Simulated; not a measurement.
**Debugging a calculation of TiCo2**

The input below was meant for crystalline TiCo2, with r2SCAN, plane waves and PAW.

```yaml
crystal:
  lattice:
    - [0.0, 1.773801304, 1.773801304]
    - [1.773801304, 0.0, 1.773801304]
    - [1.773801304, 1.773801304, 0.0]
  atoms:
    - { symbol: Ti, position: [0.5, 0.5, 0.5], spin: -0.73 }
    - { symbol: Ti, position: [0.75, 0.75, 0.75], spin: -0.73 }
    - { symbol: Co, position: [0.125, 0.125, 0.125], spin: 1.71 }
    - { symbol: Co, position: [0.625, 0.125, 0.125], spin: 1.71 }
    - { symbol: Co, position: [0.125, 0.125, 0.625], spin: 1.71 }
    - { symbol: Co, position: [0.125, 0.625, 0.125], spin: 1.71 }
basis:
  ecutwfc: 500
kpoints:
  mp_grid: { grid: [10, 10, 10] }
hamiltonian:
  xc: r2scan
scf:
  occupations: { method: gaussian, width: 0.1 }
  max_iter: 82
output:
  forces: true
  stress: true
  eigenvalues: true
  populations: true
magnetization:
  spin_polarized: true
```

Command:

```bash
dft run input.yaml --threads 1 --pin off --max-ram 2560MiB --backend cpu --events-out ev --progress --plain --runs-dir out
```

From the log (HF is the Harris–Foulkes energy, dr2 the density residual in eV):

```text
Pseudopotential: Ti, paw, valence charge 12, recommended cutoff 500 eV (meta_gga)
Pseudopotential: Co, paw, valence charge 17, recommended cutoff 500 eV (meta_gga)
Crystal: 6 atoms, lattice volume = 11.162 Å³
Basis set: ecut = 500 eV, 283 PW (Γ), exchange–correlation on 80×80×80 points (64 copies of the dense FFT grid, shifted against one another)
Bands: 61, of which v1, the nominal top of the filled ones, is band 46 counted from 1 (45 counted from 0)
Symmetry: 48 space group operations
Space group: Fd-3m (ITA 227), of the structure as read, at distance tolerance 2.2e-5 Å
k-points: 47 of 1000
PAW frozen core: Ti, regenerated for the run's functional (the file was generated under x = pbe(κ = 0.804, μ = 0.2195), c = pbe(β = 0.0667))
PAW frozen core: Co, regenerated for the run's functional (the file was generated under x = pbe(κ = 0.804, μ = 0.2195), c = pbe(β = 0.0667))
Initial density: superposition of atomic densities
Starting moments: Σ|m| = 8.3 μB on 6 of 6 sites
SCF iter   1: HF=-23181.596079 eV  Δρ=1.21e0 (↑7.26e-1 ↓1.21e0) dr2=8.88e1  dr2_τ=5.07e0  dr2_m=1.61e1  M=0.701 μB ∫|m|=1.321 μB
spin=Collinear: Kerker preconditioning applied to the charge; magnetization (m = ρ↑ − ρ↓) channel mixes plain (no charge-response kernel on spin).
SCF iter   2: HF=-23785.135838 eV  Δρ=7.74e-1 (↑4.68e-1 ↓7.74e-1) dr2=3.48e1  dr2_τ=5.92e-1  dr2_m=8.20e0  M=0.606 μB ∫|m|=0.941 μB  κ⁻¹=1.0e0(r=1)
SCF iter   3: HF=-24648.787211 eV  Δρ=2.48e-1 (↑1.77e-1 ↓2.48e-1) dr2=4.44e0  dr2_τ=1.93e-1  dr2_m=7.08e-1  M=0.423 μB ∫|m|=0.526 μB  κ⁻¹=6.6e-2(r=2)
SCF iter   4: HF=-24922.869732 eV  Δρ=1.29e-1 (↑1.09e-1 ↓1.29e-1) dr2=2.08e0  dr2_τ=5.77e-2  dr2_m=1.18e-2  M=0.147 μB ∫|m|=0.172 μB  κ⁻¹=3.3e-2(r=3)
   ...
SCF iter  20: HF=-24951.105540 eV  Δρ=1.08e-5 (↑1.05e-5 ↓1.08e-5) dr2=1.45e-8  dr2_τ=9.85e-10  dr2_m=1.22e-10  M=0.000 μB ∫|m|=0.000 μB  κ⁻¹=4.8e-7(r=8)
SCF iter  21: HF=-24951.105540 eV  Δρ=7.91e-6 (↑6.61e-6 ↓7.91e-6) dr2=1.03e-8  dr2_τ=2.23e-10  dr2_m=6.86e-11  M=-0.000 μB ∫|m|=0.000 μB  κ⁻¹=4.1e-6(r=8)
SCF iter  22: F=-24951.105540 eV  HF=-24951.105540 eV  Δρ=2.34e-6 (↑2.34e-6 ↓1.84e-6) dr2=1.03e-9  dr2_τ=1.27e-10  dr2_m=1.16e-11  M=0.000 μB ∫|m|=0.000 μB
Error: refused after 22 iterations: one_centre_occupation = 2.38e0 (threshold 2.00e0); read on the Co atom at site 3 (counted from 0), in its partial waves of l = 1. The loop had accepted its state. The figure is how many electrons the atom's PAW partial-wave expansion lays in one spin orbital inside its sphere …
```

Problem. Name the fault and the cure.

Solution. The fault is lattice vectors converted from bohr twice. Every length is 0.529 of its true value, so the cell is crushed to 15 % of its volume. The cure is the vectors in angstrom.

Fix (which also takes the iteration limit of the reference run):

```diff
 crystal:
   lattice:
-    - [0.0, 1.773801304, 1.773801304]
-    - [1.773801304, 0.0, 1.773801304]
-    - [1.773801304, 1.773801304, 0.0]
+    - [0.0, 3.352, 3.352]
+    - [3.352, 0.0, 3.352]
+    - [3.352, 3.352, 0.0]
   atoms:
-    - { symbol: Ti, position: [0.5, 0.5, 0.5], spin: -0.73 }
-    - { symbol: Ti, position: [0.75, 0.75, 0.75], spin: -0.73 }
-    - { symbol: Co, position: [0.125, 0.125, 0.125], spin: 1.71 }
-    - { symbol: Co, position: [0.625, 0.125, 0.125], spin: 1.71 }
-    - { symbol: Co, position: [0.125, 0.125, 0.625], spin: 1.71 }
-    - { symbol: Co, position: [0.125, 0.625, 0.125], spin: 1.71 }
+    - { symbol: Ti, position: [0.5, 0.5, 0.5], spin: -0.75 }
+    - { symbol: Ti, position: [0.75, 0.75, 0.75], spin: -0.75 }
+    - { symbol: Co, position: [0.125, 0.125, 0.125], spin: 1.7 }
+    - { symbol: Co, position: [0.625, 0.125, 0.125], spin: 1.7 }
+    - { symbol: Co, position: [0.125, 0.125, 0.625], spin: 1.7 }
+    - { symbol: Co, position: [0.125, 0.625, 0.125], spin: 1.7 }
 scf:
-  max_iter: 82
```

The mended run converges, with no gap, site moments (μB) Ti -0.67 (×2), Co +1.55 (×4).

Time of the mended run: 2.2 min on 1 thread of Intel(R) Xeon(R) Processor @ 2.70GHz, on a shared host, peak memory 0.88 GiB.